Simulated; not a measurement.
## Calculated electric field gradients for H8PtO6

The cell is a computed structure from the Materials Project (it need not be an observed phase).

```yaml
crystal:
  lattice:
    - [5.56104, 0.00000, 0.00000]
    - [0.85119, 5.61463, 0.00000]
    - [0.62189, 0.00683, 7.31831]
  atoms:
    - { symbol: H, position: [0.61106, 0.88680, 0.84503] }
    - { symbol: H, position: [0.47429, 0.16651, 0.84103] }
    - { symbol: H, position: [0.13575, 0.38065, 0.64321] }
    - { symbol: H, position: [0.89199, 0.25883, 0.74364] }
    - { symbol: H, position: [0.24654, 0.91087, 0.25077] }
    - { symbol: H, position: [0.53010, 0.82898, 0.15067] }
    - { symbol: H, position: [0.15004, 0.47753, 0.33385] }
    - { symbol: H, position: [0.86782, 0.62210, 0.35066] }
    - { symbol: H, position: [0.53787, 0.56036, 0.00151] }
    - { symbol: H, position: [0.43666, 0.45519, 0.51263] }
    - { symbol: H, position: [0.37821, 0.23076, 0.08562] }
    - { symbol: H, position: [0.75410, 0.60575, 0.59227] }
    - { symbol: H, position: [0.02893, 0.94554, 0.98352] }
    - { symbol: H, position: [0.16427, 0.84804, 0.71296] }
    - { symbol: H, position: [0.85368, 0.17548, 0.21186] }
    - { symbol: H, position: [0.94672, 0.02696, 0.48487] }
    - { symbol: Pt, position: [0.49853, 0.99770, 0.50535] }
    - { symbol: Pt, position: [0.99997, 0.50067, 0.00493] }
    - { symbol: O, position: [0.59392, 0.03520, 0.76429] }
    - { symbol: O, position: [0.96161, 0.40986, 0.74143] }
    - { symbol: O, position: [0.40893, 0.96459, 0.24214] }
    - { symbol: O, position: [0.03765, 0.59590, 0.26519] }
    - { symbol: O, position: [0.64906, 0.68262, 0.01642] }
    - { symbol: O, position: [0.31489, 0.34054, 0.51241] }
    - { symbol: O, position: [0.35337, 0.34144, 0.98135] }
    - { symbol: O, position: [0.66471, 0.65519, 0.48390] }
    - { symbol: O, position: [0.13417, 0.80190, 0.92391] }
    - { symbol: O, position: [0.18060, 0.87598, 0.57544] }
    - { symbol: O, position: [0.87726, 0.19124, 0.07402] }
    - { symbol: O, position: [0.81010, 0.12959, 0.42611] }
```

Sites (sets of like atoms) are named by element and the number of their first atom in this list.

The numbers come from a DFT calculation (PBE, plane waves and PAW, scalar-relativistic, 420 eV cutoff, Γ-centred 5×4×4 k-points, Fermi–Dirac smearing 0.02 eV).

V_zz is the principal component of the electric field gradient with the largest magnitude, η = (V_xx − V_yy)/V_zz and C_Q = eQV_zz/h. Directions are in the Cartesian axes of the cell vectors above, for the atom listed; none is given where the gradient is under 0.02 or η is above 0.95.

Q: Which values are expected at the nuclei?

A: 

```json
{"site": "H1", "first atom": "1", "first shell": "1 O at 1.02 Å; also 1 O at 1.70 Å", "V_zz (10²¹ V/m²)": "2.31", "η": "0.17", "direction of V_zz (x, y, z)": "-0.02 0.85 -0.53"}
{"site": "H2", "first atom": "2", "first shell": "1 O at 1.06 Å; also 1 O at 1.49 Å", "V_zz (10²¹ V/m²)": "1.48", "η": "0.27", "direction of V_zz (x, y, z)": "-0.50 0.71 0.49"}
{"site": "H3", "first atom": "3", "first shell": "1 O at 1.15 Å; also 1 O at 1.32 Å", "V_zz (10²¹ V/m²)": "0.44", "η": "0.43", "direction of V_zz (x, y, z)": "0.84 -0.04 -0.54"}
{"site": "H4", "first atom": "4", "first shell": "1 O at 0.99 Å; also 1 O at 2.23 Å", "V_zz (10²¹ V/m²)": "3.39", "η": "0.07", "direction of V_zz (x, y, z)": "0.52 0.85 -0.02"}
{"site": "H5", "first atom": "5", "first shell": "1 O at 0.99 Å; also 1 O at 2.27 Å", "V_zz (10²¹ V/m²)": "3.39", "η": "0.09", "direction of V_zz (x, y, z)": "0.96 0.28 -0.07"}
{"site": "H6", "first atom": "6", "first shell": "1 O at 1.13 Å; also 1 O at 1.36 Å", "V_zz (10²¹ V/m²)": "0.55", "η": "0.46", "direction of V_zz (x, y, z)": "-0.52 0.67 0.53"}
{"site": "H7", "first atom": "7", "first shell": "1 O at 1.01 Å; also 1 O at 1.77 Å", "V_zz (10²¹ V/m²)": "2.72", "η": "0.12", "direction of V_zz (x, y, z)": "-0.58 0.67 -0.46"}
{"site": "H8", "first atom": "8", "first shell": "1 O at 1.08 Å; also 1 O at 1.42 Å", "V_zz (10²¹ V/m²)": "1.10", "η": "0.36", "direction of V_zz (x, y, z)": "0.84 -0.15 -0.53"}
{"site": "H9", "first atom": "9", "first shell": "1 O at 1.01 Å; also 1 O at 1.74 Å", "V_zz (10²¹ V/m²)": "2.66", "η": "0.09", "direction of V_zz (x, y, z)": "0.72 0.68 0.11"}
{"site": "H10", "first atom": "10", "first shell": "1 O at 1.01 Å; also 1 O at 1.82 Å", "V_zz (10²¹ V/m²)": "2.80", "η": "0.06", "direction of V_zz (x, y, z)": "0.77 0.64 0.02"}
{"site": "H11", "first atom": "11", "first shell": "1 O at 0.99 Å; also 1 O at 1.88 Å", "V_zz (10²¹ V/m²)": "3.37", "η": "0.10", "direction of V_zz (x, y, z)": "0.11 -0.62 0.78"}
{"site": "H12", "first atom": "12", "first shell": "1 O at 0.99 Å; also 1 O at 1.89 Å", "V_zz (10²¹ V/m²)": "3.39", "η": "0.08", "direction of V_zz (x, y, z)": "0.52 -0.26 0.81"}
{"site": "H13", "first atom": "13", "first shell": "1 O at 1.01 Å; also 1 O at 1.64 Å", "V_zz (10²¹ V/m²)": "2.53", "η": "0.14", "direction of V_zz (x, y, z)": "-0.44 0.78 0.44"}
{"site": "H14", "first atom": "14", "first shell": "1 O at 1.02 Å; also 1 O at 1.57 Å", "V_zz (10²¹ V/m²)": "2.29", "η": "0.13", "direction of V_zz (x, y, z)": "-0.02 -0.15 0.99"}
{"site": "H15", "first atom": "15", "first shell": "1 O at 1.01 Å; also 1 O at 1.60 Å", "V_zz (10²¹ V/m²)": "2.44", "η": "0.12", "direction of V_zz (x, y, z)": "-0.05 -0.06 1.00"}
{"site": "H16", "first atom": "16", "first shell": "1 O at 1.01 Å; also 1 O at 1.63 Å", "V_zz (10²¹ V/m²)": "2.55", "η": "0.15", "direction of V_zz (x, y, z)": "0.70 -0.58 0.42"}
{"site": "Pt17", "first atom": "17", "first shell": "6 O at 2.02–2.06 Å", "V_zz (10²¹ V/m²)": "-29.7", "η": "0.70", "direction of V_zz (x, y, z)": "0.87 0.36 -0.33"}
{"site": "Pt18", "first atom": "18", "first shell": "6 O at 2.02–2.06 Å", "V_zz (10²¹ V/m²)": "-26.5", "η": "0.55", "direction of V_zz (x, y, z)": "0.45 0.84 -0.30"}
{"site": "O19", "first atom": "19", "first shell": "2 H at 1.02–1.06 Å, 1 Pt at 2.04 Å", "V_zz (10²¹ V/m²)": "-12.95", "η": "0.19", "direction of V_zz (x, y, z)": "0.95 0.26 -0.14"}
{"site": "O20", "first atom": "20", "first shell": "2 H at 0.99–1.15 Å, 1 Pt at 2.05 Å; also 1 H at 1.89 Å", "V_zz (10²¹ V/m²)": "-11.70", "η": "0.45", "direction of V_zz (x, y, z)": "0.71 -0.65 0.26"}
{"site": "O21", "first atom": "21", "first shell": "2 H at 0.99–1.13 Å, 1 Pt at 2.05 Å; also 1 H at 1.88 Å", "V_zz (10²¹ V/m²)": "-11.78", "η": "0.37", "direction of V_zz (x, y, z)": "-0.09 0.93 -0.35"}
{"site": "O22", "first atom": "22", "first shell": "2 H at 1.01–1.08 Å, 1 Pt at 2.03 Å", "V_zz (10²¹ V/m²)": "-12.36", "η": "0.31", "direction of V_zz (x, y, z)": "0.57 0.82 -0.10"}
{"site": "O23", "first atom": "23", "first shell": "1 H at 1.01 Å, 1 Pt at 2.06 Å; also 2 H at 1.36–1.70 Å", "V_zz (10²¹ V/m²)": "-10.52", "η": "0.52", "direction of V_zz (x, y, z)": "-0.02 -0.26 0.96"}
{"site": "O24", "first atom": "24", "first shell": "1 H at 1.01 Å, 1 Pt at 2.06 Å; also 2 H at 1.32–1.77 Å", "V_zz (10²¹ V/m²)": "-10.64", "η": "0.59", "direction of V_zz (x, y, z)": "0.19 -0.04 0.98"}
{"site": "O25", "first atom": "25", "first shell": "1 H at 0.99 Å, 1 Pt at 2.03 Å; also 2 H at 1.49–1.74 Å", "V_zz (10²¹ V/m²)": "-12.11", "η": "0.63", "direction of V_zz (x, y, z)": "0.47 0.75 0.47"}
{"site": "O26", "first atom": "26", "first shell": "1 H at 0.99 Å, 1 Pt at 2.03 Å; also 2 H at 1.42–1.82 Å", "V_zz (10²¹ V/m²)": "-11.27", "η": "0.78", "direction of V_zz (x, y, z)": "0.87 0.38 -0.32"}
{"site": "O27", "first atom": "27", "first shell": "1 H at 1.01 Å, 1 Pt at 2.03 Å; also 1 H at 1.57 Å", "V_zz (10²¹ V/m²)": "-12.41", "η": "0.80", "direction of V_zz (x, y, z)": "0.69 -0.11 0.71"}
{"site": "O28", "first atom": "28", "first shell": "1 H at 1.02 Å, 1 Pt at 2.02 Å; also 1 H at 1.63 Å", "V_zz (10²¹ V/m²)": "-12.80", "η": "0.79", "direction of V_zz (x, y, z)": "-0.26 0.94 0.20"}
{"site": "O29", "first atom": "29", "first shell": "1 H at 1.01 Å, 1 Pt at 2.02 Å; also 1 H at 1.64 Å", "V_zz (10²¹ V/m²)": "-12.77", "η": "0.81", "direction of V_zz (x, y, z)": "0.91 -0.41 0.06"}
{"site": "O30", "first atom": "30", "first shell": "1 H at 1.01 Å, 1 Pt at 2.03 Å; also 1 H at 1.60 Å", "V_zz (10²¹ V/m²)": "-12.70", "η": "0.73", "direction of V_zz (x, y, z)": "-0.01 0.66 0.75"}
```

At H1, H2, H3, H4, H5 and H6 and others V_zz points along its bond to O (within 9°) in each case. At O19, O20, O21 and O22 V_zz stands upright on the plane through its three neighbours (within 11°) in each case. At O23, O24, O25 and O30 V_zz stands upright on the plane of its two bonds (within 11°) in each case.

The largest force is 0.3 eV/Å, so the atoms aren't at the calculated equilibrium and relaxing them would move these values. Spin–orbit coupling is left out, which by the program's warning shifts gradients at and beside heavy atoms such as Pt by some per cent, and by up to a factor of two. The lattice is static: at room temperature water may turn and average the couplings of its hydrogen.

Hardware: 1 thread of Intel Xeon Platinum 8259CL CPU @ 2.50GHz (Skylake/Cascade Lake) (x86_64; 32 cores open to the job, memory cap 2.5 GiB, no GPU), a shared host with a load of 0.4 a core. Wall time 1.7 min, CPU time 1.7 min, peak memory 0.93 GiB.
